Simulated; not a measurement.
Before relaxation, 1 H2O a cell, flat, over a top F site (CaF2, Fm-3m (No. 225), (1 1 0) face):

```
CELL_PARAMETERS angstrom
7.73478 0.00000 0.00000
0.00000 5.46932 0.00000
0.00000 0.00000 23.80109
ATOMIC_POSITIONS crystal
Ca 0.25000 0.50000 0.33612
Ca 0.75000 0.50000 0.33612
F 0.50000 0.75000 0.33612
F 0.00000 0.75000 0.33612
F 0.50000 0.25000 0.33612
F 0.00000 0.25000 0.33612
Ca 0.50000 0.00000 0.41736
Ca 0.00000 0.00000 0.41736
F 0.75000 0.25000 0.41736
F 0.25000 0.25000 0.41736
F 0.75000 0.75000 0.41736
F 0.25000 0.75000 0.41736
Ca 0.75000 0.50000 0.50265
Ca 0.25000 0.50000 0.50265
F 0.00000 0.74877 0.49868
F 0.50000 0.74877 0.49868
F 0.00000 0.25123 0.49868
F 0.50000 0.25123 0.49868
Ca 0.00000 0.00000 0.57402
Ca 0.50000 0.00000 0.57402
F 0.25000 0.23827 0.58147
F 0.75000 0.23827 0.58147
F 0.25000 0.76173 0.58147
F 0.75000 0.76173 0.58147
O 0.75000 0.76173 0.68903
H 0.63989 0.66938 0.68903
H 0.71435 0.93564 0.68903
```

Computed with an electronic-structure code, DFT PBE+D3(BJ), scalar-relativistic, plane waves, PAW. Plane waves to 420 eV, a k mesh through Γ of 2×3×1 on the computed 27-atom cell and Gaussian smearing (0.05 eV); no spin polarisation. A dipole correction removes the field between periodic images along c.

Atoms 1, 2, 3, 4, 5, 6, 7, 8, 9, 10, 11, 12 (counted from 1) are held. The cell is fixed. Force threshold 0.04 eV/Å.

(1) Where does it end?

The end is the local minimum or symmetric point that this start leads to. The slab is only 5.8 Å thick, so the energy isn't converged with thickness.

## Answers

(1) The energy falls by 0.832 eV in 22 steps, to:

```yaml
crystal:
  lattice:
    - [7.73478, 0.00000, 0.00000]
    - [0.00000, 5.46932, 0.00000]
    - [0.00000, 0.00000, 23.80109]
  atoms:
    - { symbol: Ca, position: [0.25000, 0.50000, 0.33612] }
    - { symbol: Ca, position: [0.75000, 0.50000, 0.33612] }
    - { symbol: F, position: [0.50000, 0.75000, 0.33612] }
    - { symbol: F, position: [0.00000, 0.75000, 0.33612] }
    - { symbol: F, position: [0.50000, 0.25000, 0.33612] }
    - { symbol: F, position: [0.00000, 0.25000, 0.33612] }
    - { symbol: Ca, position: [0.50000, 0.00000, 0.41736] }
    - { symbol: Ca, position: [0.00000, 0.00000, 0.41736] }
    - { symbol: F, position: [0.75000, 0.25000, 0.41736] }
    - { symbol: F, position: [0.25000, 0.25000, 0.41736] }
    - { symbol: F, position: [0.75000, 0.75000, 0.41736] }
    - { symbol: F, position: [0.25000, 0.75000, 0.41736] }
    - { symbol: Ca, position: [0.74979, 0.49522, 0.50251] }
    - { symbol: Ca, position: [0.25054, 0.50353, 0.50178] }
    - { symbol: F, position: [0.99275, 0.75372, 0.50156] }
    - { symbol: F, position: [0.50329, 0.75066, 0.49698] }
    - { symbol: F, position: [0.00460, 0.25593, 0.49860] }
    - { symbol: F, position: [0.49882, 0.25371, 0.49784] }
    - { symbol: Ca, position: [0.01539, 0.00937, 0.57700] }
    - { symbol: Ca, position: [0.49840, 0.99957, 0.57278] }
    - { symbol: F, position: [0.25637, 0.24565, 0.58196] }
    - { symbol: F, position: [0.75366, 0.21525, 0.57863] }
    - { symbol: F, position: [0.25641, 0.76386, 0.57851] }
    - { symbol: F, position: [0.72042, 0.72618, 0.58715] }
    - { symbol: O, position: [0.92159, 0.84081, 0.66794] }
    - { symbol: H, position: [0.82506, 0.76957, 0.64491] }
    - { symbol: H, position: [0.86708, 0.94878, 0.69489] }
```

Cost: 1 run of about 28 core-minutes, on Arm Neoverse V1 (shared hosts).